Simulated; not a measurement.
## Relaxing CaSn15S16

The calculation used DFT PBE, scalar-relativistic, plane waves, PAW. Settings: 420 eV cutoff, 2×2×2 k-mesh, Gaussian smearing of 0.01 eV, collinear spin.

What was changed: Ca on a Sn site (Wyckoff letter c), charge -1, atoms relaxed at the host's cell.

The starting moments were lost, and the run ended without a moment.

In a supercell of 32 atoms the defect feels its periodic images, and the cell reads as a metal on the mesh, so a level in the gap can't be told from a carrier in the bands.

Command:

```bash
dft run input.yaml --threads 4 --pin off --max-ram 10240MiB --backend cpu --events-out ev --progress --plain --runs-dir out
```

Input:

```yaml
crystal:
  lattice:
    - [0.0, 0.0, 8.9131336932]
    - [0.0, 8.0445141918, -4.4565668466]
    - [-11.4474432809, 0.0, 0.0]
  atoms:
    - { symbol: Ca, position: [0.2756070562, 0.1232979856, 0.3767348692], spin: 0.25 }
    - { symbol: Sn, position: [0.7430005668, 0.1249814978, 0.3756310243] }
    - { symbol: Sn, position: [0.4902366101, 0.6268380492, 0.3787235528] }
    - { symbol: Sn, position: [0.9882046348, 0.6233621433, 0.3790868911] }
    - { symbol: Sn, position: [0.5072194483, 0.380021945, 0.6281590942] }
    - { symbol: Sn, position: [0.0083031345, 0.373119208, 0.6171271126] }
    - { symbol: Sn, position: [0.7598157703, 0.8768540275, 0.617156144] }
    - { symbol: Sn, position: [0.2521755585, 0.8702313867, 0.6284600563] }
    - { symbol: Sn, position: [0.6133603385, 0.3736686006, 0.118701225] }
    - { symbol: Sn, position: [0.1264030959, 0.3755748425, 0.1302463313] }
    - { symbol: Sn, position: [0.8759348892, 0.8743559059, 0.1301449689] }
    - { symbol: Sn, position: [0.3643533878, 0.8763381675, 0.1185336454] }
    - { symbol: Sn, position: [0.1287354259, 0.1250889172, 0.8763556088] }
    - { symbol: Sn, position: [0.6356793226, 0.1250706338, 0.8790420511] }
    - { symbol: Sn, position: [0.383304069, 0.6292824058, 0.8799269234] }
    - { symbol: Sn, position: [0.8786140375, 0.6206683032, 0.8797465328] }
    - { symbol: S, position: [0.0849359625, 0.124870007, 0.6415287297] }
    - { symbol: S, position: [0.5724410494, 0.1250989943, 0.6521597773] }
    - { symbol: S, position: [0.3271651025, 0.6262253223, 0.6505763328] }
    - { symbol: S, position: [0.8261031077, 0.6240900072, 0.6505591438] }
    - { symbol: S, position: [0.6535424104, 0.3632099442, 0.3497898132] }
    - { symbol: S, position: [0.1808970416, 0.3758401812, 0.3538567205], spin: 0.25 }
    - { symbol: S, position: [0.931069734, 0.8739382111, 0.3571924072], spin: 0.25 }
    - { symbol: S, position: [0.4153994154, 0.8869384163, 0.349569292] }
    - { symbol: S, position: [0.4524169941, 0.377952345, 0.8518656825] }
    - { symbol: S, position: [0.9540356196, 0.373238103, 0.8463822073] }
    - { symbol: S, position: [0.7057789858, 0.8767928156, 0.8466222119] }
    - { symbol: S, position: [0.199505796, 0.8721160532, 0.8521043018] }
    - { symbol: S, position: [0.2985602319, 0.1273497323, 0.137623718], spin: 0.25 }
    - { symbol: S, position: [0.8024189263, 0.1249685183, 0.1507442909] }
    - { symbol: S, position: [0.5489368053, 0.628476492, 0.1512848669] }
    - { symbol: S, position: [0.045497269, 0.6212850689, 0.1513761948] }
  host:
    lattice:
      - [11.4474432809, 0.0, 0.0]
      - [0.0, 4.0222570959, 0.0]
      - [0.0, 0.0, 4.4565668466]
    atoms:
      - { symbol: Sn, position: [0.6215252388, 0.25, 0.3694951673] }
      - { symbol: Sn, position: [0.3784747612, 0.75, 0.6305048327] }
      - { symbol: Sn, position: [0.8784747612, 0.75, 0.8694951673] }
      - { symbol: Sn, position: [0.1215252388, 0.25, 0.1305048327] }
      - { symbol: S, position: [0.349852691, 0.25, 0.0226094849] }
      - { symbol: S, position: [0.650147309, 0.75, 0.9773905151] }
      - { symbol: S, position: [0.150147309, 0.75, 0.5226094849] }
      - { symbol: S, position: [0.849852691, 0.25, 0.4773905151] }
total_charge: -1
basis:
  ecutwfc: 420
  xc_grid: 2
kpoints:
  mp_grid: { grid: [2, 2, 2], shift: [0.0, 0.0, 0.0] }
hamiltonian:
  xc: pbe
scf:
  occupations: { method: gaussian, width: 0.01 }
output:
  forces: true
  stress: false
  eigenvalues: true
  populations: true
  charged_corrections:
    defect_position: [0.24724758, 0.125, 0.37847476]
    epsilon: [[25.5208, 0.0, 0.0], [0.0, 37.3678, 0.0], [0.0, 0.0, 26.6781]]
  write_density: true
  write_potential: true
  elf: true
  volumetric_format: npy
magnetization:
  spin_polarized: true
relax:
  adjacent_minimum: "off"
  f_tol: 0.025
  max_steps: 45
```

F is the free energy.

Steps:

```
step F − F(1) (eV) largest force component (eV/Å)
   1         0.0000                           0.183
   2         0.0129                           0.190
   3        -0.0403                           0.055
   4        -0.0421                           0.039
   5        -0.0450                           0.019
```

Relaxed structure:

```
CELL_PARAMETERS angstrom
0.00000 0.00000 8.91313
0.00000 8.04451 -4.45657
-11.44744 0.00000 0.00000
ATOMIC_POSITIONS crystal
Ca 0.27048 0.12507 0.37770
Sn 0.73637 0.12515 0.37793
Sn 0.49412 0.62732 0.38120
Sn 0.99201 0.62307 0.38113
Sn 0.50751 0.38131 0.62555
Sn 0.00483 0.37006 0.61561
Sn 0.75997 0.87978 0.61554
Sn 0.25103 0.86853 0.62558
Sn 0.61253 0.37247 0.11830
Sn 0.12724 0.37621 0.12867
Sn 0.87594 0.87416 0.12855
Sn 0.36521 0.87754 0.11829
Sn 0.13240 0.12495 0.87688
Sn 0.63639 0.12493 0.87914
Sn 0.38370 0.62724 0.88132
Sn 0.88136 0.62259 0.88144
S 0.08988 0.12496 0.64078
S 0.57456 0.12492 0.65078
S 0.32602 0.62426 0.65117
S 0.82687 0.62559 0.65122
S 0.64647 0.36286 0.35164
S 0.18325 0.37884 0.35427
S 0.92946 0.87139 0.35422
S 0.40871 0.88751 0.35168
S 0.45611 0.37795 0.85236
S 0.95442 0.37240 0.84664
S 0.70696 0.87741 0.84667
S 0.20306 0.87196 0.85238
S 0.29430 0.12511 0.13532
S 0.80166 0.12520 0.15287
S 0.55021 0.62894 0.15113
S 0.04660 0.62147 0.15103
```

The run converged. It took 3.4 min on 4 threads of Intel(R) Xeon(R) Platinum 8488C (Sapphire Rapids), on a shared host, peak memory 4.3 GiB.